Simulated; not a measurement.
Y2C, DFT, PBEsol, all-electron LAPW, scalar-relativistic, run on 1 thread of Intel(R) Xeon(R) 6975P-C (Granite Rapids) on a shared host.

The cell comes from COD entry 1531888, which wasn't checked; take it as a given geometry. The listed cell was then made from it by scaling, straining or moving an atom.

Command: `dft run input.yaml --threads 1 --pin off --max-ram 4096MiB --backend cpu --events-out ev --progress --plain --runs-dir out`

```yaml
crystal:
  lattice:
    - [1.7420752296, 0.9683965419, 5.9594118003]
    - [-1.8827632442, 1.0046449267, 5.995660185]
    - [-0.0389519853, -2.1526814686, 6.0089280147]
  atoms:
    - { symbol: "Y", position: [0.25793, 0.25793, 0.25793] }
    - { symbol: "Y", position: [0.74207, 0.74207, 0.74207] }
    - { symbol: C, position: [0.0, 0.0, 0.0] }
kpoints:
  mp_grid: { grid: [11, 11, 11] }
  band_path:
    path:
      - [0.0, 0.0, 0.0]
      - [0.0, 0.0, -0.5]
      - [0.5, 0.5, 0.5]
      - [0.0, 0.0, 0.0]
      - [0.0, -0.5, 0.0]
      - [0.5, 0.0, 0.0]
      - [0.0, 0.0, 0.0]
      - [0.5, 0.0, 0.5]
      - [0.0, -0.5, -0.5]
    npoints: 5
scf:
  occupations: { method: fermi_dirac, width: 0.05 }
hamiltonian:
  xc: pbesol
  pseudopotentials: { kind: all_electron, lapw: { basis_error: 0.001 } }
output:
  forces: true
  stress: true
  eigenvalues: true
```

**Question.** How large is the problem that the program sets up?

**Answer.** 666 irreducible k-points, 545 plane waves at Γ, 39 bands.

**Question.** Estimate the wall time and the peak memory.

**Answer.** 2.5 min of wall time for 11 SCF iterations, with a peak of 2.3 GiB. Times on shared machines scatter by tens of per cent.
